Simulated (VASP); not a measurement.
# ScAlN2 (I4_1/amd) in VASP: reference runs

Reference runs on ScAlN2: the cell as given and a disturbed copy.

Everything below comes from runs of VASP 6.6.1. Logs are shortened: lines on timing, memory, paths and dates and some standing lists are left out, and cuts for length are marked.

### 1 The structure

The structure is tetragonal, space group I4_1/amd (No. 141). The conventional cell has a = 4.399 Å, b = 4.399 Å, c = 8.397 Å, α = 90.00°, β = 90.00°, γ = 90.00°. Sc (site symmetry -4m2) is surrounded by 6 N at 2.20 Å. Al (site symmetry -4m2) has 6 N at 1.99 to 2.20 Å as nearest neighbours. N (site symmetry 2mm) has 3 Al at 1.99 to 2.20 Å and 3 Sc at 2.20 Å as nearest neighbours.

The cell comes from a database or a generator and needn't be the stable form of this composition.

### 2 Single point, PBE

The input, INCAR:

```
SYSTEM = ScAlN2
PREC = Accurate ; ENCUT = 520
EDIFF = 1E-7 ; ISMEAR = -1
SIGMA = 0.05 ; LREAL = .False.
LASPH = .True. ; NELM = 100
ALGO = Normal ; ISIF = 2
LWAVE = .False. ; LCHARG = .False.
GGA = PE ; NBANDS = 34
```

The input, KPOINTS:

```
Automatic mesh
0
Gamma
  9 9 9
  0 0 0
```

The input, POSCAR:

```
ScAlN2
1.0
   -2.1994840000      2.1994840000      4.1986215000
    2.1994840000     -2.1994840000      4.1986215000
    2.1994840000      2.1994840000     -4.1986215000
Sc Al N
2 2 4
Direct
    0.0000000000      0.0000000000      0.0000000000
    0.7500000000      0.2500000000      0.5000000000
    0.5000000000      0.5000000000      0.0000000000
    0.2500000000      0.7500000000      0.5000000000
    0.7375140000      0.7375140000      0.0000000000
    0.0124860000      0.5124860000      0.5000000000
    0.2624860000      0.2624860000      0.0000000000
    0.4875140000      0.9875140000      0.5000000000
```

Potentials or basis: VASP PAW PBE potentials, release 64 (Sc_sv, Al, N).

On the command line:

```bash
$ cat potpaw_PBE.64/Sc_sv/POTCAR potpaw_PBE.64/Al/POTCAR potpaw_PBE.64/N/POTCAR > POTCAR
$ mpirun -np 1 vasp_std > vasp.out
```

OUTCAR:

```text
SYSTEM = ScAlN2
   PREC = Accurate
   ENCUT = 520
   EDIFF = 1E-7
   ISMEAR = -1
   LREAL = .False.
   LASPH = .True.
   NELM = 100
   ISIF = 2
   GGA = PE

 ion  position               nearest neighbor table
   1  0.000  0.000  0.000-   6 2.20   8 2.20   6 2.20   8 2.20   7 2.20   5 2.20   2 3.04   2 3.04
                             2 3.04   4 3.04   4 3.04   2 3.04   4 3.04   4 3.04   3 3.11   3 3.11
   2  0.750  0.250  0.500-   7 2.20   5 2.20   7 2.20   5 2.20   6 2.20   8 2.20   1 3.04   1 3.04
                             1 3.04   3 3.04   3 3.04   3 3.04   3 3.04   1 3.04   4 3.11   4 3.11
   3  0.500  0.500  0.000-   5 1.99   7 1.99   6 2.20   8 2.20   6 2.20   8 2.20   2 3.04   2 3.04
                             2 3.04   4 3.04   4 3.04   4 3.04   4 3.04   2 3.04   1 3.11   1 3.11
   4  0.250  0.750  0.500-   6 1.99   8 1.99   7 2.20   5 2.20   7 2.20   5 2.20   1 3.04   1 3.04
                             1 3.04   3 3.04   3 3.04   1 3.04   3 3.04   3 3.04   2 3.11   2 3.11
   5  0.738  0.738  0.000-   3 1.99   2 2.20   4 2.20   2 2.20   4 2.20   1 2.20
   6  0.012  0.512  0.500-   4 1.99   3 2.20   1 2.20   1 2.20   3 2.20   2 2.20
   7  0.262  0.262  0.000-   3 1.99   2 2.20   4 2.20   4 2.20   2 2.20   1 2.20
   8  0.488  0.988  0.500-   4 1.99   3 2.20   1 2.20   1 2.20   3 2.20   2 2.20

  LATTYP: Found a body centered tetragonal cell.
 ALAT       =     4.3989680000
 C/A-ratio  =     1.9089120448

  Lattice vectors:

 A1 = (  -2.1994840000,   2.1994840000,   4.1986215000)
 A2 = (   2.1994840000,  -2.1994840000,   4.1986215000)
 A3 = (   2.1994840000,   2.1994840000,  -4.1986215000)

Analysis of symmetry for initial positions (statically):
=====================================================================
 Subroutine PRICEL returns:
 Original cell was already a primitive cell.

 Routine SETGRP: Setting up the symmetry group for a
 body centered tetragonal supercell.

 Subroutine GETGRP returns: Found 16 space group operations
 (whereof  8 operations were pure point group operations)
 out of a pool of 16 trial point group operations.

The static configuration has the point symmetry D_2d.
 The point group associated with its full space group is D_4h.

Analysis of symmetry for dynamics (positions and initial velocities):
=====================================================================
 Subroutine PRICEL returns:
 Original cell was already a primitive cell.

 Routine SETGRP: Setting up the symmetry group for a
 body centered tetragonal supercell.

 Subroutine GETGRP returns: Found 16 space group operations
 (whereof  8 operations were pure point group operations)
 out of a pool of 16 trial point group operations.

The dynamic configuration has the point symmetry D_2d.
 The point group associated with its full space group is D_4h.

 Subroutine INISYM returns: Found 16 space group operations
 (whereof  8 operations are pure point group operations),
 and found     1 'primitive' translations

----------------------------------------------------------------------------------------

                                     Primitive cell

  volume of cell :      81.2472

  direct lattice vectors                    reciprocal lattice vectors
    -2.199484000  2.199484000  4.198621500     0.000000000  0.227326046  0.119086705
     2.199484000 -2.199484000  4.198621500     0.227326046  0.000000000  0.119086705
     2.199484000  2.199484000 -4.198621500     0.227326046  0.227326046  0.000000000

  length of vectors
     5.225311688  5.225311688  5.225311688     0.256629644  0.256629644  0.321487577

  position of ions in fractional coordinates (direct lattice)
     0.000000000  0.000000000  0.000000000
     0.750000000  0.250000000  0.500000000
     0.500000000  0.500000000  0.000000000
     0.250000000  0.750000000  0.500000000
     0.737514000  0.737514000  0.000000000
     0.012486000  0.512486000  0.500000000
     0.262486000  0.262486000  0.000000000
     0.487514000  0.987514000  0.500000000

  ion indices of the primitive-cell ions
   primitive index   ion index
                 1           1
                 2           2
                 3           3
                 4           4
                 5           5
                 6           6
                 7           7
                 8           8

----------------------------------------------------------------------------------------

 KPOINTS: Automatic mesh

Automatic generation of k-mesh.
 Grid dimensions read from file:
 generate k-points for:    9    9    9

 Generating k-lattice:

  Cartesian coordinates                     Fractional coordinates (reciprocal lattice)
     0.000000000  0.025258450  0.013231856     0.111111111 -0.000000000  0.000000000
     0.025258450  0.000000000  0.013231856    -0.000000000  0.111111111  0.000000000
     0.025258450  0.025258450  0.000000000     0.000000000  0.000000000  0.111111111

  Length of vectors
     0.028514405  0.028514405  0.035720842

  Shift w.r.t. Gamma in fractional coordinates (k-lattice)
     0.000000000  0.000000000  0.000000000

 Subroutine IBZKPT returns following result:
 ===========================================

 Found     75 irreducible k-points:

 Following reciprocal coordinates:
            Coordinates               Weight
  0.000000  0.000000  0.000000      1.000000
  0.111111 -0.000000  0.000000      8.000000
  0.222222 -0.000000  0.000000      8.000000
  0.333333 -0.000000  0.000000      8.000000
  0.444444 -0.000000  0.000000      8.000000
  0.111111  0.111111  0.000000      8.000000
[... 16 lines left out ...]
 -0.333333  0.333333  0.000000      4.000000
  0.444444  0.444444 -0.000000      8.000000
 [... further k-points ...]
   k-points           NKPTS =     75   k-points in BZ     NKDIM =     75   number of bands    NBANDS=     34
   number of dos      NEDOS =    301   number of ions     NIONS =      8
   total plane-waves  NPLWV =  64000
   dimension x,y,z NGX =    40 NGY =   40 NGZ =   40
   dimension x,y,z NGXF=    80 NGYF=   80 NGZF=   80
   ions per type =               2   2   4
   NGX,Y,Z   is equivalent  to a cutoff of  12.73, 12.73, 12.73 a.u.
   NGXF,Y,Z  is equivalent  to a cutoff of  25.45, 25.45, 25.45 a.u.
 SYSTEM =  ScAlN2
   PREC   = accura    normal or accurate (medium, high low for compatibility)
   ISTART =      0    job   : 0-new  1-cont  2-samecut
   ICHARG =      2    charge: 1-file 2-atom 10-const
   ISPIN  =      1    spin polarized calculation?
   LNONCOLLINEAR =      F non collinear calculations
   LSORBIT =      F    spin-orbit coupling
   LASPH  =      T    aspherical Exc in radial PAW
   ENCUT  =  520.0 eV  38.22 Ry    6.18 a.u.   9.72  9.72  9.72*2*pi/ulx,y,z
   NELM   =    100;   NELMIN=  2; NELMDL= -5     # of ELM steps
   EDIFF  = 0.1E-06   stopping-criterion for ELM
   LREAL  =      F    real-space projection
   EDIFFG = 0.1E-05   stopping-criterion for IOM
   NSW    =      0    number of steps for IOM
   IBRION =     -1    ionic relax: 0-MD 1-quasi-New 2-CG
   NFREE  =      0    steps in history (QN), initial steepest desc. (CG)
   ISIF   =      2    stress and relaxation
   ISYM   =      2    0-nonsym 1-usesym 2-fastsym
   POTIM  = 0.5000    time-step for ionic-motion
   TEBEG  =    0.0;   TEEND  =   0.0 temperature during run
   PSTRESS=    0.0 pullay stress
   NELECT =      48.0000    total number of electrons
   NUPDOWN=      -1.0000    fix difference up-down
   EMIN   =  10.00;   EMAX   =-10.00  energy-range for DOS
   EFERMI =   0.00;   METHOD = LEGACY
   ISMEAR =    -1;   SIGMA  =   0.05  broadening in eV -4-tet -1-fermi 0-gaus
   EFERMI_NEDOS =   21; number of points for ismear=-14 and -15
   IALGO  =     38    algorithm
   IMIX   =      4    mixing-type and parameters
     AMIX     =   0.40;   BMIX     =  1.00
     AMIX_MAG =   1.60;   BMIX_MAG =  1.00
  volume/ion in A,a.u.               =      10.16        68.54
  Fermi-wavevector in a.u.,A,eV,Ry     =   1.373681  2.595880 25.674176  1.886999
  Thomas-Fermi vector in A             =   2.499176
   LORBIT       =      0    0 simple, 1 ext, 2 COOP (PROOUT), +10 PAW based schemes
   GGA     = PE    functional components
   LHFCALC =     F    Hartree Fock is set to
   AEXX    =    0.0000 exact exchange contribution
   IVDW    =     0    specifies the selected vdW correction
   LEPSILON=     F    determine dielectric tensor
   LRPA    =     F    only Hartree local field effects (RPA)
 non-spin polarized calculation
  energy-cutoff  :      520.00
  volume of cell :       81.25
 maximum number of plane-waves:      2216
   NGX = 19   NGY = 19   NGZ = 19

 number of electron      48.0000001 magnetization

 Free energy of the ion-electron system (eV)
  ---------------------------------------------------
  ext. energy  EPLUGINS =         0.00000000
  ---------------------------------------------------
  free energy    TOTEN  =       -64.85110699 eV

  energy without entropy =      -64.85110637  energy(sigma->0) =      -64.85110668

 E-fermi :   7.7483     XC(G=0): -11.9277

 val. band max:        7.2621860103   @ k =   0.0000   0.0000   0.0000
 cond. band min:       8.2663459666   @ k =  -0.4444   0.4444   0.4444
 fundamental gap:      1.0041599564
 Fermi energy:         7.7482567435

 k-point     1 :       0.0000    0.0000    0.0000
  band No.  band energies     occupation
      1     -40.9220      2.00000
      2     -40.8159      2.00000
      3     -19.8250      2.00000
      4     -19.6717      2.00000
      5     -19.6717      2.00000
      6     -19.5144      2.00000
[... 26 lines left out ...]
     33      12.0612      0.00000
     34      12.4169      0.00000

 k-point     2 :       0.1111   -0.0000    0.0000
  band No.  band energies     occupation
      1     -40.9196      2.00000
      2     -40.8182      2.00000
      3     -19.8260      2.00000
      4     -19.6859      2.00000
      5     -19.6752      2.00000
      6     -19.5154      2.00000
[... 26 lines left out ...]
     33      12.2659      0.00000
     34      12.7339      0.00000

 k-point     3 :       0.2222   -0.0000    0.0000
  band No.  band energies     occupation
      1     -40.9128      2.00000
      2     -40.8246      2.00000
      3     -19.8294      2.00000
      4     -19.7193      2.00000
      5     -19.6834      2.00000
      6     -19.5152      2.00000
[... 26 lines left out ...]
     33      12.4411      0.00000
     34      13.2736      0.00000

 k-point     4 :       0.3333   -0.0000    0.0000
  band No.  band energies     occupation
      1     -40.9036      2.00000
      2     -40.8334      2.00000
      3     -19.8342      2.00000
      4     -19.7556      2.00000
      5     -19.6917      2.00000
      6     -19.5097      2.00000
[... 26 lines left out ...]
     33      13.1204      0.00000
     34      13.5110      0.00000

 k-point     5 :       0.4444   -0.0000    0.0000
  band No.  band energies     occupation
      1     -40.8960      2.00000
      2     -40.8407      2.00000
      3     -19.8370      2.00000
      4     -19.7797      2.00000
      5     -19.6967      2.00000
      6     -19.5022      2.00000
[... 621 lines left out ...]
 k-point    22 :      -0.4444    0.3333    0.0000
  band No.  band energies     occupation
      1     -40.8855      2.00000
      2     -40.8502      2.00000
      3     -19.8635      2.00000
      4     -19.8268      2.00000
      5     -19.6578      2.00000
      6     -19.6053      2.00000
[... 26 lines left out ...]
     33      13.5985      0.00000
     34      13.9131      0.00000

 k-point    23 :      -0.3333    0.3333    0.0000
  band No.  band energies     occupation
      1     -40.8945      2.00000
      2     -40.8415      2.00000
      3     -19.8616      2.00000
      4     -19.8066      2.00000
      5     -19.6621      2.00000
      6     -19.5925      2.00000
[... 26 lines left out ...]
     33      13.6307      0.00000
     34      14.4685      0.00000

 k-point    24 :       0.4444    0.4444   -0.0000
  band No.  band energies     occupation
      1     -40.8693      2.00000
      2     -40.8661      2.00000
      3     -19.8560      2.00000
      4     -19.8548      2.00000
      5     -19.6422      2.00000
      6     -19.6304      2.00000
[... 26 lines left out ...]
     33      13.8141      0.00000
     34      14.0293      0.00000

 [... further k-points ...]

------------------------ aborting loop because EDIFF is reached ----------------------------------------

  FORCE on cell =-STRESS in cart. coord.  units (eV):
  Direction    XX          YY          ZZ          XY          YZ          ZX
  --------------------------------------------------------------------------------------
  -------------------------------------------------------------------------------------
  Total        0.0101215      0.0101215     -0.0008980      0.0000000      0.0000000      0.0000000
  in kB        0.1995941      0.1995941     -0.0177076      0.0000000      0.0000000      0.0000000
  external PRESSURE =       0.1271602 kB  Pullay stress =       0.0000000 kB

 VOLUME and BASIS-vectors are now :
 -----------------------------------------------------------------------------
  energy-cutoff  :      520.00
  volume of cell :       81.25
      direct lattice vectors                 reciprocal lattice vectors
    -2.199484000  2.199484000  4.198621500     0.000000000  0.227326046  0.119086705
     2.199484000 -2.199484000  4.198621500     0.227326046  0.000000000  0.119086705
     2.199484000  2.199484000 -4.198621500     0.227326046  0.227326046  0.000000000

 POSITION                                       TOTAL-FORCE (eV/Angst)
 -----------------------------------------------------------------------------------
      0.00000      0.00000      0.00000        -0.000000     -0.000000     -0.000000
      0.00000      2.19948      2.09931        -0.000000     -0.000000     -0.000000
      0.00000      0.00000      4.19862        -0.000000     -0.000000     -0.000000
      2.19948      0.00000      2.09931        -0.000000     -0.000000     -0.000000
      0.00000      0.00000      6.19308         0.000000     -0.000000      0.002943
      2.19948      0.00000      0.10485        -0.000000      0.000000     -0.002943
      0.00000      0.00000      2.20416         0.000000     -0.000000     -0.002943
      2.19948      0.00000      4.09377        -0.000000      0.000000      0.002943
 -----------------------------------------------------------------------------------
    total drift:                               -0.000000      0.000000     -0.000000

  FREE ENERGIE OF THE ION-ELECTRON SYSTEM (eV)
  ---------------------------------------------------
  free  energy   TOTEN  =       -64.8511069888 eV

  energy  without entropy=      -64.8511063718  energy(sigma->0) =      -64.85110668
```

It took 3.9 min on 1 thread of Intel Xeon Platinum 8488C (Sapphire Rapids), shared host; peak memory 0.35 GiB.

Results:

```
Free energy            : -64.8511 eV
Pressure               : 0.0 GPa
Band gap on the k mesh : 1.00 eV, indirect (least direct gap 1.05 eV)
```

Forces on the atoms (eV/Å):
```
Sc   0.000  0.000  0.000
Sc   0.000  0.000  0.000
Al   0.000  0.000  0.000
Al   0.000  0.000  0.000
N    0.000  0.000  0.003
N    0.000  0.000 -0.003
N    0.000  0.000 -0.003
N    0.000  0.000  0.003
```

Levels at points of the mesh, in eV from the valence-band top:
| k point | band 20 | band 21 | band 22 | band 23 | band 24 | band 25 | band 26 | band 27 | band 28 | band 29 |
| --- | --- | --- | --- | --- | --- | --- | --- | --- | --- | --- |
| (0.00, 0.00, 0.00) | -1.20 | -1.20 | -0.45 | 0.00 | 0.00 | 1.05 | 2.84 | 2.84 | 3.77 | 3.83 |

Caveat: an odd mesh through Γ misses points on the zone boundary, where band edges often lie.

### 3 Single point, PBE (atoms moved at random, drawn with an rms of 0.05 Å)

The input, INCAR:

```
ALGO     = Normal         # electronic algorithm
EDIFF    = 1E-7           # SCF threshold, eV
ENCUT    = 520            # plane-wave cutoff, eV
GGA      = PE             # functional
ISIF     = 2              # what is computed and relaxed
ISMEAR   = -1             # smearing method
LASPH    = True           # aspherical terms in the spheres
LCHARG   = False          # write CHGCAR
LREAL    = False          # projectors in reciprocal space
LWAVE    = False          # write WAVECAR
NBANDS   = 34             # bands
NELM     = 80             # most SCF steps
PREC     = Accurate       # precision mode
SIGMA    = 0.05           # smearing width, eV
```

The input, KPOINTS:

```
k-points
0
Gamma
  9 9 9
```

The input, POSCAR:

```
ScAlN2
1.0
   -2.1994840000      2.1994840000      4.1986215000
    2.1994840000     -2.1994840000      4.1986215000
    2.1994840000      2.1994840000     -4.1986215000
Sc Al N
2 2 4
Direct
   -0.0046570000     -0.0166990000     -0.0121980000
    0.7458440000      0.2466750000      0.4978640000
    0.4880840000      0.4940770000     -0.0153640000
    0.2546690000      0.7479370000      0.4962310000
    0.7435010000      0.7357540000     -0.0015180000
   -0.0016140000      0.5012100000      0.4821970000
    0.2652650000      0.2539080000     -0.0052490000
    0.4969250000      0.9915230000      0.5019260000
```

Potentials or basis: VASP PAW PBE potentials, release 64 (Sc_sv, Al, N).

On the command line:

```bash
$ cat potpaw_PBE.64/Sc_sv/POTCAR potpaw_PBE.64/Al/POTCAR potpaw_PBE.64/N/POTCAR > POTCAR
$ mpirun -np 1 vasp_std > vasp.out
```

Run time: 15 min. Hardware: 1 thread of Intel Xeon 6975P-C (Granite Rapids), shared host; peak memory 0.89 GiB.

The run converged. Its results:

| Property | Result |
| --- | --- |
| Free energy | -64.7560 eV |
| Pressure | 0.3 GPa |
| Largest force | 0.906 eV/Å |
| Band gap on the k mesh | 1.12 eV, direct |

Forces on the atoms (eV/Å):
```
Sc   0.384 -0.073  0.590
Sc  -0.327  0.086  0.198
Al  -0.146  0.432  0.179
Al   0.083 -0.125 -0.449
N   -0.009 -0.200 -0.414
N    0.080  0.569  0.591
N    0.114 -0.268  0.087
N   -0.179 -0.421 -0.783
```

Stress tensor (GPa, compression positive):
```
-0.14 -0.04  0.34
-0.04 -0.21  0.09
 0.34  0.09  1.26
```

Levels at points of the mesh, in eV from the valence-band top:
| k point | band 22 | band 23 | band 24 | band 25 | band 26 | band 27 |
| --- | --- | --- | --- | --- | --- | --- |
| (0.00, 0.00, 0.00) | -0.38 | -0.02 | 0.00 | 1.12 | 2.97 | 3.02 |

Caveat: an odd mesh through Γ misses points on the zone boundary, where band edges often lie.
